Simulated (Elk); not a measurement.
# TaSe2 in Elk: band structure with RPBE

Aim: the band structure of TaSe2 with RPBE.

All numbers are computed with Elk 11.2.3 (patched build); they aren't measurements. Logs are shortened: lines on timing, memory, paths and dates and some standing lists are left out, and cuts for length are marked.

### Step 1. The cell of the first run

The cell holds a slab with vacuum, 6 atoms: a = 3.437 Å, b = 3.437 Å, c = 24.605 Å, α = 90.00°, β = 90.00°, γ = 120.00°.

### Step 2. Band structure, RPBE (the (0 0 1) slab of TaSe2, cut from the database cell, not relaxed)

File elk.in:

```
tasks
  0
  21

xctype
  100 117 130

rgkmax
  8.0

gmaxvr
  14.0

lmaxapw
  9

lmaxo
  8

nrmtscf
  1.5

nempty
  8

epspot
  1e-06

epsengy
  1e-05

maxscl
  120

stype
  3

swidth
  0.001837466

tforce
  .true.

plot1d
  8 80
  0.0 0.0 0.0
  0.5 0.0 0.0
  0.3333333333 0.3333333333 0.0
  0.0 0.0 0.0
  0.0 0.0 0.5
  0.5 0.0 0.5
  0.3333333333 0.3333333333 0.5
  0.0 0.0 0.5

sppath
  './'

avec
  6.49498925266 0.00000000000 0.00000000000
  -3.24749462639 5.62482569015 0.00000000000
  0.00000000000 0.00000000000 46.49670184779

atoms
  2
  'Se.in'
  4
  0.0000000000 0.0000000000 0.3048161562   0.000 0.000 0.000
  0.3333333333 0.6666666667 0.4349387187   0.000 0.000 0.000
  0.6666666667 0.3333333333 0.5650612813   0.000 0.000 0.000
  0.0000000000 0.0000000000 0.6951838438   0.000 0.000 0.000
  'Ta.in'
  2
  0.6666666667 0.3333333333 0.3698774375   0.000 0.000 0.000
  0.3333333333 0.6666666667 0.6301225625   0.000 0.000 0.000

ngridk
  7 7 1
```

File Se.in:

```
 'Se'                                       : spsymb
 'selenium'                                 : spname
  -34.0000                                  : spzn
   143935.2749                              : spmass
  0.342997E-06    2.1200    37.1314    500    : rminsp, rmt, rmaxsp, nrmt
  12                                        : nstsp
   1   0   1   2.00000  T                   : nsp, lsp, ksp, occsp, spcore
   2   0   1   2.00000  T
   2   1   1   2.00000  T
   2   1   2   4.00000  T
   3   0   1   2.00000  T
   3   1   1   2.00000  T
   3   1   2   4.00000  T
   3   2   2   4.00000  F
   3   2   3   6.00000  F
   4   0   1   2.00000  F
   4   1   1   2.00000  F
   4   1   2   2.00000  F
   1                                        : apword
    0.1500   0  F                           : apwe0, apwdm, apwve
   0                                        : nlx
   5                                        : nlorb
   0   2                                    : lorbl, lorbord
    0.1500   0  F                           : lorbe0, lorbdm, lorbve
    0.1500   1  F
   1   2                                    : lorbl, lorbord
    0.1500   0  F                           : lorbe0, lorbdm, lorbve
    0.1500   1  F
   2   2                                    : lorbl, lorbord
    0.1500   0  F                           : lorbe0, lorbdm, lorbve
    0.1500   1  F
   2   2                                    : lorbl, lorbord
    0.1500   0  F                           : lorbe0, lorbdm, lorbve
   -1.9444   0  T
   0   2                                    : lorbl, lorbord
    0.1500   0  F                           : lorbe0, lorbdm, lorbve
   -0.6402   0  T
```

File Ta.in:

```
 'Ta'                                       : spsymb
 'tantalum'                                 : spname
  -73.0000                                  : spzn
   329847.8435                              : spmass
  0.234082E-06    2.4800    44.8877    700    : rminsp, rmt, rmaxsp, nrmt
  21                                        : nstsp
   1   0   1   2.00000  T                   : nsp, lsp, ksp, occsp, spcore
   2   0   1   2.00000  T
   2   1   1   2.00000  T
   2   1   2   4.00000  T
   3   0   1   2.00000  T
   3   1   1   2.00000  T
   3   1   2   4.00000  T
   3   2   2   4.00000  T
   3   2   3   6.00000  T
   4   0   1   2.00000  T
   4   1   1   2.00000  T
   4   1   2   4.00000  T
   4   2   2   4.00000  T
   4   2   3   6.00000  T
   4   3   3   6.00000  F
   4   3   4   8.00000  F
   5   0   1   2.00000  F
   5   1   1   2.00000  F
   5   1   2   4.00000  F
   5   2   2   3.00000  F
   6   0   1   2.00000  F
   1                                        : apword
    0.1500   0  F                           : apwe0, apwdm, apwve
   0                                        : nlx
   7                                        : nlorb
   0   2                                    : lorbl, lorbord
    0.1500   0  F                           : lorbe0, lorbdm, lorbve
    0.1500   1  F
   1   2                                    : lorbl, lorbord
    0.1500   0  F                           : lorbe0, lorbdm, lorbve
    0.1500   1  F
   2   2                                    : lorbl, lorbord
    0.1500   0  F                           : lorbe0, lorbdm, lorbve
    0.1500   1  F
   3   2                                    : lorbl, lorbord
    0.1500   0  F                           : lorbe0, lorbdm, lorbve
    0.1500   1  F
   3   2                                    : lorbl, lorbord
    0.1500   0  F                           : lorbe0, lorbdm, lorbve
   -0.8655   0  T
   0   2                                    : lorbl, lorbord
    0.1500   0  F                           : lorbe0, lorbdm, lorbve
   -2.6690   0  T
   1   2                                    : lorbl, lorbord
    0.1500   0  F                           : lorbe0, lorbdm, lorbve
   -1.3498   0  T
```

Potentials or basis: APW+lo.

Launch:

```console
$ OMP_NUM_THREADS=8 elk
```

INFO.OUT:

```text
┌─────────────────────────┐
│ Elk code version 11.2.3 │
└─────────────────────────┘

All units are atomic (Hartree, Bohr, etc.)

┌─────────────────────────────────────────────────┐
│ Ground-state run starting from atomic densities │
└─────────────────────────────────────────────────┘

Lattice vectors :
   6.494989253       0.000000000       0.000000000
  -3.247494626       5.624825690       0.000000000
   0.000000000       0.000000000       46.49670185

Reciprocal lattice vectors :
  0.9673896388      0.5585226684      -0.000000000
   0.000000000       1.117045337       0.000000000
   0.000000000      -0.000000000      0.1351318493

Unit cell volume      :    1698.672490
Brillouin zone volume :   0.1460259202

Muffin-tin inner radius fraction :   0.1000000000E-01

Nuclei treated as point charges

Species : 1 (Se)
 parameters loaded from : Se.in
 name : selenium
 nuclear charge    :   -34.00000000
 electronic charge :    34.00000000
 atomic mass :    143935.2749
 muffin-tin radius :    2.120000000
 number of radial points in muffin-tin :    749
 inner part over the whole radius :   0.9940629517E-02
 number on inner part of muffin-tin    :    534
 approximate nuclear radius :   0.7785908700E-04
 number of mesh points to nuclear radius :    273
 atomic positions (lattice), magnetic fields (Cartesian) :
  1 :   0.50000000  0.00000000  0.30481616    0.00000000  0.00000000  0.00000000
  2 :  -0.16666667 -0.33333333  0.43493872    0.00000000  0.00000000  0.00000000
  3 :   0.16666667  0.33333333 -0.43493872    0.00000000  0.00000000  0.00000000
  4 :   0.50000000  0.00000000 -0.30481616    0.00000000  0.00000000  0.00000000

Species : 2 (Ta)
 parameters loaded from : Ta.in
 name : tantalum
 nuclear charge    :   -73.00000000
 electronic charge :    73.00000000
 atomic mass :    329847.8435
 muffin-tin radius :    2.480000000
 number of radial points in muffin-tin :   1049
 inner part over the whole radius :   0.9852938373E-02
 number on inner part of muffin-tin    :    757
 approximate nuclear radius :   0.1005189763E-03
 number of mesh points to nuclear radius :    410
 atomic positions (lattice), magnetic fields (Cartesian) :
  1 :   0.16666667  0.33333333  0.36987744    0.00000000  0.00000000  0.00000000
  2 :  -0.16666667 -0.33333333 -0.36987744    0.00000000  0.00000000  0.00000000

Total number of atoms per unit cell :    6
Total muffin-tin volume :    287.4284839
 ratio of muffin-tin to unit cell volume :   0.1692077111

Spin treatment :
 spin-unpolarised

Number of Bravais lattice symmetries :   24
Number of crystal symmetries         :   12
Crystal has inversion symmetry
Real symmetric eigensolver will be used

k-point grid :      7     7     1
k-point offset :    0.000000000       0.000000000       0.000000000
k-point set is reduced with full crystal symmetry group
Total number of k-points :        8

Muffin-tin radius times maximum |G+k| :    8.000000000
 using average radius
Maximum |G+k| for APW functions       :    3.571428571
Maximum (1/2)|G+k|²                   :    6.377551020
Maximum |G| for potential and density :    14.00000000
Constant for pseudocharge density :    9
 order of it for each species :   16  16
 order of it for pair densities of each species (exact exchange by exxq0 0: 18) :   11  15
Radial integration step length :    1

G-vector grid sizes :     30    30   210
Number of G-vectors :    78837

Maximum angular momentum used for
 APW functions            :    9
 outer part of muffin-tin :    8
 inner part of muffin-tin :    2

Total nuclear charge    :   -282.0000000
[... 72 lines left out ...]
  species : 2 (Ta)
   atom 1                    :    70.52161895     (  0.1172912334E-05)
   atom 2                    :    70.52161895     (  0.1172912334E-05)
 total in muffin-tins        :    268.1751211
 total calculated charge     :    281.9985825
 total charge                :    282.0000000
 error                       :   0.1417469751E-02

┌─────────────────┐
│ Loop number : 2 │
└─────────────────┘

Energies :
 Fermi                       :    -0.17785318182671E-01
 sum of occupied eigenvalues :     -24835.689518859
 electron kinetic            :      45031.945386453
 core electron kinetic       :      43030.547176284
 Coulomb                     :     -85020.564423116
 Coulomb potential           :     -68570.268327908
 nuclear-nuclear             :      11011.948887954
 electron-nuclear            :     -123527.66712947
 Madelung                    :     -50735.430259162
 xc potential                :     -1297.3665774048
 exchange                    :     -973.49813752344
 correlation                 :     -15.560657618832
 electron entropic           :    -0.17447938996435E-02
 total energy                :     -40977.679576599
[... 12 lines left out ...]
 interstitial                :    13.82125425
 muffin-tins (core leakage)
  species : 1 (Se)
   atom 1                    :    31.77203489     (  0.3653546632E-03)
   atom 2                    :    31.78987818     (  0.3654898211E-03)
   atom 3                    :    31.78987818     (  0.3654898211E-03)
   atom 4                    :    31.77203489     (  0.3653546632E-03)
  species : 2 (Ta)
   atom 1                    :    70.52745980     (  0.1169892279E-05)
   atom 2                    :    70.52745980     (  0.1169892279E-05)
 total in muffin-tins        :    268.1787458
 total calculated charge     :    281.9985825
 total charge                :    282.0000000
 error                       :   0.1417516224E-02

RMS change in Kohn-Sham potential (target) :   0.2567534509     (  0.1000000000E-05)
Absolute change in total energy (target)   :   0.3927680908     (  0.1000000000E-04)

[... 16 loops left out; their totals and residuals stand in TOTENERGY.OUT and RMSDVS.OUT ...]

┌──────────────────┐
│ Loop number : 19 │
└──────────────────┘

Energies :
 Fermi                       :     0.74971222192793E-01
 sum of occupied eigenvalues :     -24814.996528861
 electron kinetic            :      45040.550580362
 core electron kinetic       :      43029.570540786
 Coulomb                     :     -85026.252313021
 Coulomb potential           :     -68565.640145393
 nuclear-nuclear             :      11011.948887954
 electron-nuclear            :     -123543.41675187
 Madelung                    :     -50743.432240325
 xc potential                :     -1289.9069638298
 exchange                    :     -973.87536196866
 correlation                 :     -15.561870652448
 electron entropic           :    -0.20856765964520E-02
 total energy                :     -40975.141050957
[... 12 lines left out ...]
 interstitial                :    13.56352157
 muffin-tins (core leakage)
  species : 1 (Se)
   atom 1                    :    31.72918914     (  0.3643948184E-03)
   atom 2                    :    31.73039730     (  0.3644546008E-03)
   atom 3                    :    31.73039730     (  0.3644546008E-03)
   atom 4                    :    31.72918914     (  0.3643948184E-03)
  species : 2 (Ta)
   atom 1                    :    70.75865277     (  0.1067741067E-05)
   atom 2                    :    70.75865277     (  0.1067741067E-05)
 total in muffin-tins        :    268.4364784
 total calculated charge     :    281.9985881
 total charge                :    282.0000000
 error                       :   0.1411900224E-02

RMS change in Kohn-Sham potential (target) :   0.5680918558E-07 (  0.1000000000E-05)
Absolute change in total energy (target)   :   0.1718348358E-05 (  0.1000000000E-04)

Convergence targets achieved

┌──────────────────┐
│ Loop number : 20 │
└──────────────────┘

Energies :
 Fermi                       :     0.74971207313851E-01
 sum of occupied eigenvalues :     -24814.996531429
 electron kinetic            :      45040.550573902
 core electron kinetic       :      43029.570537463
 Coulomb                     :     -85026.252312252
 Coulomb potential           :     -68565.640129953
 nuclear-nuclear             :      11011.948887954
 electron-nuclear            :     -123543.41676573
 Madelung                    :     -50743.432247276
 xc potential                :     -1289.9069753773
 exchange                    :     -973.87536191083
 correlation                 :     -15.561870655959
 electron entropic           :    -0.20856764904523E-02
 total energy                :     -40975.141056594
[... 12 lines left out ...]
 interstitial                :    13.56352163
 muffin-tins (core leakage)
  species : 1 (Se)
   atom 1                    :    31.72918909     (  0.3643948226E-03)
   atom 2                    :    31.73039734     (  0.3644546035E-03)
   atom 3                    :    31.73039734     (  0.3644546035E-03)
   atom 4                    :    31.72918909     (  0.3643948226E-03)
  species : 2 (Ta)
   atom 1                    :    70.75865275     (  0.1067739454E-05)
   atom 2                    :    70.75865275     (  0.1067739454E-05)
 total in muffin-tins        :    268.4364784
 total calculated charge     :    281.9985881
 total charge                :    282.0000000
 error                       :   0.1411900220E-02

┌──────────────────────────────┐
│ Self-consistent loop stopped │
└──────────────────────────────┘

Warning : core states of species 1 leak from the muffin-tin :   0.3644546035E-03

Wrote STATE.OUT

Warning : forces can be off the total's slope at a low rgkmax or by a GGA

Forces :
 species :    1 (Se)
  atom :    1
   Hellmann-Feynman          :    -0.00000000   -0.00000000   -0.72696578
   IBS                       :     0.00000000    0.00000000    0.69760095
   total force               :     0.00000000   -0.00000000   -0.02936483
   total magnitude           :     0.02936483
  atom :    2
   Hellmann-Feynman          :    -0.00000000   -0.00000000    0.68793418
   IBS                       :     0.00000000    0.00000000   -0.66339176
   total force               :     0.00000000    0.00000000    0.02454243
   total magnitude           :     0.02454243
  atom :    3
   Hellmann-Feynman          :    -0.00000000    0.00000000   -0.68793418
   IBS                       :     0.00000000   -0.00000000    0.66339176
   total force               :     0.00000000   -0.00000000   -0.02454243
   total magnitude           :     0.02454243
  atom :    4
   Hellmann-Feynman          :     0.00000000    0.00000000    0.72696578
   IBS                       :    -0.00000000   -0.00000000   -0.69760095
   total force               :    -0.00000000    0.00000000    0.02936483
   total magnitude           :     0.02936483
 species :    2 (Ta)
  atom :    1
   Hellmann-Feynman          :    -0.00000000   -0.00000000    0.03316343
   IBS                       :     0.00000000    0.00000000   -0.03248103
   total force               :    -0.00000000   -0.00000000    0.00068240
   total magnitude           :     0.00068240
  atom :    2
   Hellmann-Feynman          :     0.00000000   -0.00000000   -0.03316343
   IBS                       :    -0.00000000    0.00000000    0.03248103
   total force               :    -0.00000000    0.00000000   -0.00068240
   total magnitude           :     0.00068240
```

Run time: 72 s. Hardware: 8 threads of Arm Neoverse V2, shared host; peak memory 1.4 GiB.

Results:

```
Free energy                          : -1114990.3898 eV
Largest force                        : 1.510 eV/Å
Band gap along the path              : none (metal or under the smearing width)
Density of states at the Fermi level : 7.35 states/eV per cell
```

Forces in eV/Å, atoms in the order of the input:
```
Se   0.000  0.000 -1.510
Ta   0.000  0.000  0.035
Se   0.000  0.000  1.262
Se   0.000  0.000 -1.262
Ta   0.000  0.000 -0.035
Se   0.000  0.000  1.510
```

Levels at the corners of the path, in eV from the Fermi level:
```csv
point,band 54,band 55,band 56,band 57,band 58,band 59,band 60,band 61,band 62,band 63
Γ,-1.98,-0.18,-0.18,-0.12,-0.12,0.05,0.09,0.09,0.09,0.09
M,-3.55,-2.78,-2.70,-1.69,-1.57,-1.24,-1.09,2.25,2.26,2.80
K,-3.77,-3.49,-3.48,-3.23,-3.23,1.31,1.31,1.37,1.55,1.55
Γ,-1.98,-0.18,-0.18,-0.12,-0.12,0.05,0.09,0.09,0.09,0.09
A,-1.98,-0.18,-0.18,-0.12,-0.12,0.05,0.09,0.09,0.09,0.09
L,-3.55,-2.78,-2.70,-1.69,-1.57,-1.24,-1.09,2.26,2.26,2.80
H,-3.77,-3.49,-3.48,-3.23,-3.23,1.31,1.31,1.37,1.55,1.55
A,-1.98,-0.18,-0.18,-0.12,-0.12,0.05,0.09,0.09,0.09,0.09
```

Caveat: with lmaxo under 10 this program's forces and energies of distorted or low-symmetry cells aren't converged; spin-orbit coupling is left out, which moves the levels of the heavy elements; the cell's inner coordinates are idealised or old, which leaves forces on the atoms; forces at this basis size can be off by some per cent; some core charge leaks from the spheres.
